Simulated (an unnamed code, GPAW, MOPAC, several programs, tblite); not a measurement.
# What cheap methods get right for LaBi2ClO4, part 2 of 2

LaBi2ClO4 is computed with 7 methods, up to r2SCAN.

Several programs; a static lattice, no spin polarisation. The steps go on from the part before.

## 5. GFN2-xTB (tight binding, tblite 0.8.0)

Contents of run.py:

```python
import json
from ase import Atoms
from ase.build import make_supercell
from ase.units import Bohr, GPa, Hartree
from tblite.interface import Calculator

atoms = Atoms(['La', 'Bi', 'Bi', 'Cl', 'O', 'O', 'O', 'O'],
              cell=[[3.93925795, 0.0, 0.0], [0.0, 3.93925795, 0.0], [0.0, 0.0, 9.04683496]],
              scaled_positions=[[0.0, 0.0, 0.0], [0.5, 0.5, 0.28590584], [0.5, 0.5, 0.71409416], [0.0, 0.0, 0.5], [0.0, 0.5, 0.167788119], [0.0, 0.5, 0.832211881], [0.5, 0.0, 0.167788119], [0.5, 0.0, 0.832211881]],
              pbc=True)
cluster = make_supercell(atoms, [[3, 0, 0], [0, 3, 0], [0, 0, 1]])
calc = Calculator('GFN2-xTB', cluster.numbers, cluster.positions / Bohr, lattice=cluster.cell[:] / Bohr, periodic=cluster.pbc)
calc.set('temperature', 0.02 / Hartree)
calc.set('max-iter', 150)
res = calc.singlepoint()
levels = res.get('orbital-energies') * Hartree
nv = round(res.get('orbital-occupations').sum() / 2)
cells = len(cluster) // len(atoms)
out = {'energy_per_cell': res.get('energy') * Hartree / cells, 'homo': levels[nv - 1], 'lumo': levels[nv],
       'stress': (-res.get('virial') * Hartree / cluster.get_volume() / GPa).tolist(), 'charges': res.get('charges')[:len(atoms)].tolist(), 'electrons': 2 * nv / cells}
json.dump(out, open('results.json', 'w'))
for key, value in out.items():
    print(key, value)
```

Launch:

```
python run.py
```

Standard output:

```text
------------------------------------------------------------
  cycle        total energy    energy error   density error
------------------------------------------------------------
      1     -234.5526222586  -2.3471724E+02   7.3306719E-01
      2     -243.1034644910  -8.5508422E+00   4.0406872E-01
      3     -243.2839574441  -1.8049295E-01   3.8892066E-01
      4     -243.4932564262  -2.0929898E-01   1.1025342E-01
      5     -243.6673698821  -1.7411346E-01   6.5613248E-02
      6     -243.6923472768  -2.4977395E-02   2.6837616E-02
      7     -243.7109936069  -1.8646330E-02   6.6672738E-03
      8     -243.7105668682   4.2673871E-04   6.3871152E-03
      9     -243.7117590988  -1.1922306E-03   8.6505897E-04
     10     -243.7117677022  -8.6033970E-06   5.9374497E-04
     11     -243.7117726865  -4.9843270E-06   3.3723528E-04
     12     -243.7117742849  -1.5983997E-06   2.7751181E-04
     13     -243.7117742898  -4.8768527E-09   2.8834056E-04
     14     -243.7117743914  -1.0156961E-07   5.0283523E-05
     15     -243.7117744818  -9.0395304E-08   2.4524996E-05
     16     -243.7117745032  -2.1432328E-08   9.4839819E-06
------------------------------------------------------------

energy_per_cell -736.8594638544283
homo -12.291308672874722
lumo -11.352603666541164
stress [[0.4871549911960695, 5.783643230850449e-07, 7.541824237623448e-06], [5.78364323107776e-07, 0.4871549911961434, 7.54180899230747e-06], [7.541824237548919e-06, 7.541808992218052e-06, 3.13965266801474]]
charges [0.7720005970368348, 1.0988005928418427, 1.0988032925872326, -0.7459252282302429, -0.5559153687006833, -0.55591530466429, -0.5559153687002103, -0.5559153046638523]
electrons 44.0
```

Gap 0.94 eV; pressure 1.4 GPa. The 72 atoms of the cluster fold only a few k-points onto the zone centre, so gap and energy may not be converged in the cluster's size.

Further single points at scaled volumes (the reference cell, shape and fractional coordinates held; logs not shown):

```csv
volume (Å³/atom),"energy (meV/atom, from the lowest)"
15.44,96.0
16.50,27.7
17.55,0.0
18.60,6.2
19.65,37.3
```

A third-order Birch-Murnaghan fit gives V₀ = 17.87 Å³ an atom and B₀ = 78 GPa, with shape and fractional coordinates held. In a layered crystal such scaling stretches the stiff bonds within the layers too, so it hides the weak binding between them.

## 6. coarse PBE (low cutoff and mesh, the unnamed code)

Contents of input.yaml:

```yaml
crystal:
  lattice:
    - [3.9392579493, 0.0, 0.0]
    - [0.0, 3.9392579493, 0.0]
    - [0.0, 0.0, 9.0468349614]
  atoms:
    - { symbol: La, position: [0.0, 0.0, 0.0] }
    - { symbol: Bi, position: [0.5, 0.5, 0.2859058405] }
    - { symbol: Bi, position: [0.5, 0.5, 0.7140941595] }
    - { symbol: Cl, position: [0.0, 0.0, 0.5] }
    - { symbol: O, position: [0.0, 0.5, 0.1677881186] }
    - { symbol: O, position: [0.0, 0.5, 0.8322118814] }
    - { symbol: O, position: [0.5, 0.0, 0.1677881186] }
    - { symbol: O, position: [0.5, 0.0, 0.8322118814] }
kpoints:
  mp_grid: { grid: [2, 2, 2] }
  band_path:
    path:
      - [0.0, 0.0, 0.0]
      - [0.0, 0.5, 0.0]
      - [0.5, 0.5, 0.0]
      - [0.0, 0.0, 0.5]
      - [0.0, 0.5, 0.5]
      - [0.5, 0.5, 0.5]
    npoints: 1
hamiltonian:
  xc: pbe
scf:
  occupations: { method: fermi_dirac, width: 0.02 }
  n_extra_bands: 6
output:
  forces: true
  stress: true
  eigenvalues: true
basis:
  ecutwfc: 260
```

Launch:

```
dft run input.yaml --threads 2 --pin off --max-ram 3686MiB --backend cpu --events-out ev --progress --plain --runs-dir out
```

Standard output, cut to the lines that bear on the results:

```text
Warning: basis.ecutwfc = 260 eV is below the records' recommended 420 eV, and the density's cutoff is lower with it unless basis.ecutrho_ratio is high enough to keep the records' density cutoff: compare with a run at a higher cutoff
Warning: RAYON_NUM_THREADS=2 ignored (pool sized by the plan → 2); use --threads N
scf.n_extra_bands = 6 over 36 filled bands (N_el = 72.0): the run solves 42 bands
[...]
Pseudopotentials: kind: paw
Pseudopotential: La, paw, valence charge 11, recommended cutoff 420 eV (normal), La.paw
[...]
  atom   2  Bi    -0.00000000    -0.00000000    -0.29341036
  atom   3  Bi    -0.00000000     0.00000000     0.29341036
  atom   4  Cl    -0.00000000    -0.00000000     0.00000000
  atom   5  O     -0.00000000    -0.00000000     0.27821650
  atom   6  O     -0.00000000     0.00000000    -0.27821650
  atom   7  O      0.00000000     0.00000000     0.27821650
  atom   8  O      0.00000000     0.00000000    -0.27821650
[...]
--- Stress (GPa, compression-positive) ---
        3.513211       0.000000       0.000000
        0.000000       3.513211       0.000000
        0.000000       0.000000       3.357855
  P = ⅓ Tr σ = 3.4614 GPa (34.614 kbar)
--- Band table (eV; the first three rows and the last of 6) ---
[...]
```

Run time: 1.1 s. Hardware: 2 threads of Arm Neoverse V2, shared host; peak memory 0.35 GiB.

Gap 1.25 eV; pressure 3.5 GPa.

Further single points at scaled volumes (the reference cell, shape and fractional coordinates held; logs not shown):

```csv
volume (Å³/atom),"energy (meV/atom, from the lowest)"
16.14,103.7
16.85,49.6
17.55,24.1
18.25,0.0
18.95,22.8
19.65,82.2
```

No fit is made from these points.

## 7. PBE (plane waves, the unnamed code)

input.yaml: that of step 6 with these lines changed.

```diff
@@ -15,3 +15,3 @@
 kpoints:
-  mp_grid: { grid: [2, 2, 2] }
+  mp_grid: { grid: [6, 6, 4] }
   band_path:
@@ -28,3 +28,3 @@
 scf:
-  occupations: { method: fermi_dirac, width: 0.02 }
+  occupations: { method: fixed }
   n_extra_bands: 6
@@ -34,3 +34 @@
   eigenvalues: true
-basis:
-  ecutwfc: 260
```

Launch:

```
dft run input.yaml --threads 2 --pin off --max-ram 3686MiB --backend cpu --events-out ev --progress --plain --runs-dir out
```

Standard output:

```text
Warning: RAYON_NUM_THREADS=2 ignored (pool sized by the plan → 2); use --threads N
scf.n_extra_bands = 6 over 36 filled bands (N_el = 72.0): the run solves 42 bands
Engine: dft, aarch64-unknown-linux-gnu
Pseudopotentials: kind: paw
Pseudopotential: La, paw, valence charge 11, recommended cutoff 420 eV (normal), La.paw
Pseudopotential: Bi, paw, valence charge 15, recommended cutoff 420 eV (normal), Bi.paw
Pseudopotential: Cl, paw, valence charge 7, recommended cutoff 420 eV (normal), Cl.paw
Pseudopotential: O, paw, valence charge 6, recommended cutoff 420 eV (normal), O.paw
Functional definition: PBE
  parameter kappa = 0.804
  parameter beta = 0.06672455060314922
  exchange = pbe_x(kappa = kappa, mu = beta*pi^2/3)
  correlation = pbe_c(beta = beta)
Crystal: 8 atoms, lattice volume = 140.387 Å³
Basis set: ecut = 420 eV, 2767 PW (Γ), exchange–correlation on 54×54×128 points (8 copies of the dense FFT grid, shifted against one another)
Bands: 42, of which v1, the nominal top of the filled ones, is band 36 counted from 1 (35 counted from 0)
Symmetry: 16 space group operations
Space group: P4/mmm (ITA 123), of the structure as read, at distance tolerance 5.2e-5 Å
k-points: 30 of 144
Non-local potential: La, projectors of the file, l = 0: 3, l = 1: 2, l = 2: 2, l = 3: 3
Non-local potential: Bi, projectors of the file, l = 0: 2, l = 1: 2, l = 2: 2, l = 3: 2
Non-local potential: Cl, projectors of the file, l = 0: 2, l = 1: 2, l = 2: 2
Non-local potential: O, projectors of the file, l = 0: 2, l = 1: 2, l = 2: 1
PAW form: soft (Blöchl's): semilocal exchange-correlation on the pseudo side does not see the compensation charge
PAW one-centre angular grid: La, 590 points (default); XC on 64 Gauss nodes
PAW one-centre angular grid: Bi, 590 points (default); XC on 64 Gauss nodes
PAW one-centre angular grid: Cl, 110 points (default); XC on 64 Gauss nodes
PAW one-centre angular grid: O, 110 points (default); XC on 64 Gauss nodes
Initial density: superposition of atomic densities (neutral atoms: chi_scale 0, normalization atom), corrected by the library's trained network
Initial wavefunctions: pseudopotential atomic-orbital guess
Functional: x = pbe(κ = 0.804, μ = 0.2195149727645171), c = pbe(β = 0.06672455060314922)
SCF iter   1: F=—  HF=-34398.324588 eV  |F-HF|=—  |Δ(HF+E_count)|=         —  Δρ=1.37e-3  dr2=1.46e-3  ethr=1.77e-3  ⟨swp⟩=4.8  Hψ=4561  notcnv=0  defer=101
preconditioner: auto → Resta (q_TF=auto, 2.441 Å⁻¹)  ε∞=3.8  [insulator: Δε(μ)=1.269 eV  Ē_g=15.677 eV  n_scr=38 (ndim 8)  ℏωp=26.2 eV  f_vac=0.016  ε∞_Penn≈3.8]
SCF iter   2: F=—  HF=-34398.326252 eV  |F-HF|=—  |Δ(HF+E_count)|=   1.66e-3  Δρ=7.53e-4  dr2=2.65e-4  ethr=2.02e-6  ⟨swp⟩=3.4  Hψ=3418  notcnv=0  defer=117
SCF iter   3: F=—  HF=-34398.326761 eV  |F-HF|=—  |Δ(HF+E_count)|=   5.09e-4  Δρ=3.71e-4  dr2=1.51e-4  ethr=3.69e-7  ⟨swp⟩=2.0  Hψ=2061  notcnv=0  defer=117
SCF iter   4: F=—  HF=-34398.326778 eV  |F-HF|=—  |Δ(HF+E_count)|=   1.74e-5  Δρ=7.78e-5  dr2=5.54e-6  ethr=2.09e-7  ⟨swp⟩=2.0  Hψ=1686  notcnv=0  defer=108
SCF iter   5: F=—  HF=-34398.326901 eV  |F-HF|=—  |Δ(HF+E_count)|=   1.23e-4  Δρ=2.08e-5  dr2=5.50e-7  ethr=7.69e-9  ⟨swp⟩=2.0  Hψ=2226  notcnv=0  defer=88
SCF iter   6: F=-34398.326902 eV  HF=-34398.326902 eV  |F-HF|=1.73e-8  |Δ(HF+E_count)|=   7.89e-7  Δρ=4.69e-6  dr2=2.91e-8  ethr=1.39e-10  ⟨swp⟩=15.9  Hψ=7512  notcnv=0
SCF 1 converged in 6 iterations: F = -34398.326902 eV  dr2 = 2.91e-8
NSCF: frozen V_eff on 6 k-points
SCF converged after 6 iterations
Free energy (F): -34398.326902 eV
Harris-Foulkes:  -34398.326902 eV  (|F-HF|=1.73e-8)
Internal energy: -34398.326902 eV  (E = F + TS)
E sigma→0 (E₀):  -34398.326902 eV
Fermi energy:    8.632185 eV
--- Per-component energies (eV) ---
  E_band       = -202.279448
  E_kinetic    = 1660.333824
  E_local      = -5248.190051  (includes V_loc(G=0)·N_el)
  E_nonlocal   = 1446.922947
  E_hartree    = 1828.732155
  E_xc         = -847.548850
  E_vxc        = -938.793415  (∫ρ·V_xc dr)
  E_paw        = -28036.978172  (= ΣΔE_a)
  E_vpaw       = -780.028340  (= ΣTr[D̂ρ^β])
  E_aug_tail   = 0.008913  (compensation charges beyond the density's cutoff)
  E_ewald      = -5201.607668
  E_smearing   = -0.000000  (= −TS)
  E_closure    = 0.000000  (closes the sum)
  Σ components = -34398.326902   (vs F -34398.326902, Δ=0.00e0)
--- Forces (eV/Å), atoms counted from 1 ---
  atom   1  La    -0.00000000     0.00000000     0.00000000
  atom   2  Bi     0.00000000     0.00000000     0.39608289
  atom   3  Bi     0.00000000     0.00000000    -0.39608289
  atom   4  Cl    -0.00000000     0.00000000     0.00000000
  atom   5  O      0.00000000     0.00000000    -0.17271982
  atom   6  O      0.00000000     0.00000000     0.17271982
  atom   7  O      0.00000000     0.00000000    -0.17271982
  atom   8  O      0.00000000     0.00000000     0.17271982
  max |Σ_I F_I| component: 2.78e-17 eV/Å
--- Stress (GPa, compression-positive) ---
        4.219534       0.000000       0.000000
        0.000000       4.219534       0.000000
        0.000000       0.000000       3.479443
  P = ⅓ Tr σ = 3.9728 GPa (39.728 kbar)
--- Band table (eV; the first three rows and the last of 30) ---
[... 4 lines left out ...]
```

Wall time 6.2 s (2 threads of Arm Neoverse V2, shared host); peak memory 0.48 GiB.

Gap 1.27 eV; pressure 4.0 GPa.

## 8. r2SCAN (plane waves, the unnamed code)

input.yaml: that of step 7 with these lines changed.

```diff
@@ -26,3 +26,3 @@
 hamiltonian:
-  xc: pbe
+  xc: r2scan
 scf:
```

Launch:

```
dft run input.yaml --threads 2 --pin off --max-ram 3686MiB --backend cpu --events-out ev --progress --plain --runs-dir out
```

Standard output, cut to the lines that bear on the results:

```text
Warning: RAYON_NUM_THREADS=2 ignored (pool sized by the plan → 2); use --threads N
scf.n_extra_bands = 6 over 36 filled bands (N_el = 72.0): the run solves 42 bands
[...]
Pseudopotentials: kind: paw
Pseudopotential: La, paw, valence charge 11, recommended cutoff 500 eV (meta_gga), La.paw
Pseudopotential: Bi, paw, valence charge 15, recommended cutoff 500 eV (meta_gga), Bi.paw
Pseudopotential: Cl, paw, valence charge 7, recommended cutoff 500 eV (meta_gga), Cl.paw
[...]
  atom   5  O      0.00000000     0.00000000     0.00739066
  atom   6  O      0.00000000     0.00000000    -0.00739066
  atom   7  O      0.00000000     0.00000000     0.00739066
  atom   8  O      0.00000000     0.00000000    -0.00739066
[...]
--- Stress (GPa, compression-positive) ---
        1.261939       0.000000       0.000000
        0.000000       1.261939       0.000000
        0.000000       0.000000       1.319205
  P = ⅓ Tr σ = 1.2810 GPa (12.810 kbar)
--- Band table (eV; the first three rows and the last of 30) ---
[...]
```

It took 14 s on 2 threads of Arm Neoverse V2, shared host; peak memory 0.77 GiB.

Gap 1.66 eV; pressure 1.3 GPa.

## 9. GLLB-SC (GPAW): no result

Contents of run.py:

```python
import json
from ase import Atoms
from gpaw import GPAW, PW, FermiDirac

atoms = Atoms(['La', 'Bi', 'Bi', 'Cl', 'O', 'O', 'O', 'O'],
              cell=[[3.93925795, 0.0, 0.0], [0.0, 3.93925795, 0.0], [0.0, 0.0, 9.04683496]],
              scaled_positions=[[0.0, 0.0, 0.0], [0.5, 0.5, 0.28590584], [0.5, 0.5, 0.71409416], [0.0, 0.0, 0.5], [0.0, 0.5, 0.167788119], [0.0, 0.5, 0.832211881], [0.5, 0.0, 0.167788119], [0.5, 0.0, 0.832211881]],
              pbc=True)
calc = GPAW(mode=PW(400), xc='GLLBSC', kpts={'size': (4, 4, 2), 'gamma': True},
            occupations=FermiDirac(0.02), maxiter=100, legacy_gpaw=True, txt='gpaw.txt')
atoms.calc = calc
res = {'energy': atoms.get_potential_energy(force_consistent=True)}
res['electrons'] = calc.get_number_of_electrons()
res['k'] = calc.get_ibz_k_points().tolist()
res['levels'] = [calc.get_eigenvalues(kpt=i).tolist() for i in range(len(res['k']))]
points = [[0.0, 0.0, 0.0], [0.0, 0.5, 0.0], [0.5, 0.5, 0.0], [0.0, 0.0, 0.5], [0.0, 0.5, 0.5], [0.5, 0.5, 0.5]]
bands = calc.fixed_density(kpts=points, symmetry='off', nbands=round(res['electrons']) // 2 + 6, convergence={'bands': -2}, txt='bands.txt')
res['points'] = [bands.get_eigenvalues(kpt=i).tolist() for i in range(len(points))]
homo, lumo = bands.get_homo_lumo()
potential = calc.hamiltonian.xc.response.calculate_discontinuity_potential(homo, lumo)
res['discontinuity'] = bands.hamiltonian.xc.response.calculate_discontinuity(potential)
json.dump(res, open('results.json', 'w'))
print('free energy (eV):', round(res['energy'], 5))
```

Launch:

```
python run.py
```

Standard output:

```text
[... start of the log left out ...]
 | | | | | . | | | |
 |__ |  _|___|_____|  26.7.0
 |___|_|

OpenMP: False

Versions:

Paths:

Git-hashes:

OMP_NUM_THREADS: 1

Input parameters:
  kpts: {gamma: True,
         size: (4, 4, 2)}
  maxiter: 100
  mode: {ecut: 400.0,
         name: pw}
  occupations: {fixmagmom: False,
                name: fermi-dirac,
                width: 0.02}
  xc: GLLBSC

System changes: positions, numbers, cell, pbc, initial_charges, initial_magmoms

Initialize ...

for details.
```

The program failed.

## 10. Cost against accuracy

Gap and time are those of the single point on the reference cell; the volume comes from each method's relaxation, or else from its energy curve; the modulus is at fixed shape. Times are rough (shared host).

```
           method                 kind  gap (eV)  volume (Å³/atom)  B₀ (GPa)  atoms computed  CPU time
              PM6       semi-empirical         –                 –         –              72         –
              PM7       semi-empirical      2.53             15.87       183              72         –
GFN1-xTB (tblite)        tight binding      0.10                 –         –              72         –
GFN2-xTB (tblite)        tight binding      0.94             17.87        78              72         –
       coarse PBE  low cutoff and mesh      1.25                 –         –               8       2 s
              PBE          plane waves      1.27                 –         –               8      12 s
           r2SCAN          plane waves      1.66                 –         –               8      27 s
```

## 11. Results

This closing draws on all 2 parts.

| quantity | value |
| --- | --- |
| r2SCAN | gap 1.66 eV |
| gap: nearest and farthest of the other methods | coarse PBE (-0.41 eV), GFN1-xTB (tblite) (-1.56 eV) |

Among the 4 methods compared for the gap (full PBE left aside), coarse PBE is nearest to r2SCAN and GFN1-xTB (tblite) farthest. A minimal basis or a coarse cutoff and mesh shifts results by its own error, so closeness to r2SCAN can be chance. Cluster runs see only the k-points that fold onto the zone centre, so their gaps can miss the band edges. PM6 ended in an unphysical state and is left out of the comparison. No r2SCAN modulus is at hand, so moduli aren't ranked. CPU times run from 2 s (coarse PBE) to 27 s (r2SCAN). r2SCAN is a yardstick, not the truth: it usually gives gaps below the measured ones. Spin-orbit coupling is left out throughout.
